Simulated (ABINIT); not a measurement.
Crystal: TaRu.

```
CELL_PARAMETERS angstrom
3.05300 0.00000 0.00000
0.00000 3.05300 0.00000
0.00000 0.00000 3.38900
ATOMIC_POSITIONS crystal
Ta 0.50000 0.50000 0.50000
Ru 0.00000 0.00000 0.00000
```

| Property | Result |
| --- | --- |
| Program | ABINIT 10.8.3 (patched build) |
| Task | single point |
| Functional | PBE |
| Potentials or basis | JTH PAW PBE v2.0 |
| Cutoff | 517 eV |
| k mesh | 9 × 9 × 8 |
| Occupations | fermi-dirac, width 0.05 eV |
| Spin | no spin polarisation |

On this cell: pressure 3.2 GPa; largest force under 0.003 eV/Å; band gap on the k mesh none (metal or under the smearing width).

The same run follows on a disturbed copy (atoms moved at random, drawn with an rms of 0.05 Å):

```
Ta Ru
1.0
     3.05300    0.00000    0.00000
     0.00000    3.05300    0.00000
     0.00000    0.00000    3.38900
Ta Ru
1 1
Direct
  0.50184 0.50885 0.48468
  0.00102 0.99335 0.99641
```

What does the disturbed cell give?

The energy (extrapolated to zero smearing) moves by +5.0 meV/atom; pressure 3.5 GPa; largest force 0.334 eV/Å; band gap on the k mesh none (metal or under the smearing width).

Forces in eV/Å, atoms in the order of the input:
```
Ta  -0.014 -0.257  0.214
Ru   0.014  0.257 -0.214
```

Stress tensor (GPa, compression positive):
```
 3.38  0.01  0.00
 0.01  3.18 -0.03
 0.00 -0.03  3.93
```

Timing: of two timed runs behind this (PBE single point; inputs of 2 atoms), the shorter took 64 s of wall time and the longer 3.8 min, on one thread of Intel Xeon at 2.7 GHz. Launch command: `abinit run.abi > log 2>&1`. The hosts were shared with other jobs, which can slow a run.
